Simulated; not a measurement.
# Barrier of one jump, F in BP

Computed with DFT PBE, scalar-relativistic, plane waves, PAW. Run with 420 eV cutoff, 2×2×2 k-mesh, shifted by half a step, Gaussian smearing of 0.02 eV, no spin polarisation.

Host crystal, relaxed:

```
B P
1.0
     0.00000    2.27410    2.27410
     2.27410    0.00000    2.27410
     2.27410    2.27410    0.00000
B P
1 1
Direct
  0.00000 0.00000 0.00000
  0.25000 0.25000 0.25000
```

In a supercell of 32 host sites with charge -1, interstitial F hops to an equivalent place, moving 3.22 Å between the relaxed ends. Climbing-image nudged elastic band at fixed cell with images 0 (start) to 4 (end), the path measured over all atoms, converged to 0.05 eV/Å; the order of the saddle wasn't checked, and the small cell leaves errors of about a tenth of an eV.

Supercell rows in host cell vectors: -1 -1 3; -1 -1 -1; 3 -1 -1. F was set at (0.500, 0.500, 0.500) of the host cell.

At the relaxed start F has 4 P at 2.04 Å, 6 B at 2.35 Å.

**Question.** How high is the barrier, and where does the atom pass?

**Answer.** 1.24 eV at image 3, where F has 3 B at 1.99 Å, 3 P at 2.05 Å.

Cost: 1 run of about 12 core-minutes, on Arm Neoverse V2 (shared hosts).